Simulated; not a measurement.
## Ni: the effect of functional

Ni:

```xyz
1
Lattice="-1.3650 1.3650 1.3650 1.3650 -1.3650 1.3650 1.3650 1.3650 -1.3650" Properties=species:S:1:pos:R:3 pbc="T T T"
Ni    0.0000    0.0000    0.0000
```

This isn't the form of Ni at room conditions, which is fcc.

The cell isn't the ideal one: volume scaled by 0.96.

Alike in all runs:

- Program: an electronic-structure code
- Task: single point
- Potentials or basis: all-electron LAPW, scalar-relativistic
- Cutoff: 350 eV (chosen from the basis error)
- Basis error allowed: 0.001 eV/atom
- k mesh: 13 × 13 × 13
- Occupations: fermi-dirac, width 0.05 eV
- Spin: collinear spin, ferromagnetic start
- Starting moments: [1.0] μB

| functional | pressure (GPa) | moment (μB) |
| --- | --- | --- |
| LDA | ? | ? |
| PBEsol | 7.0 | 0.56 |
| r2SCAN | 9.3 | 0.65 |

Question: What does the run with functional LDA give?

Answer: Pressure -2.7 GPa; moment 0.29 μB.

Wall time of the runs: LDA single point, 7 s on 2 threads of Arm Neoverse V2; PBEsol single point, 9.3 s on 2 threads of Arm Neoverse V1; r2SCAN single point, 15 s on 2 threads of Arm Neoverse V2. This isn't a like-for-like benchmark. The hosts were shared, and the program was a development build.
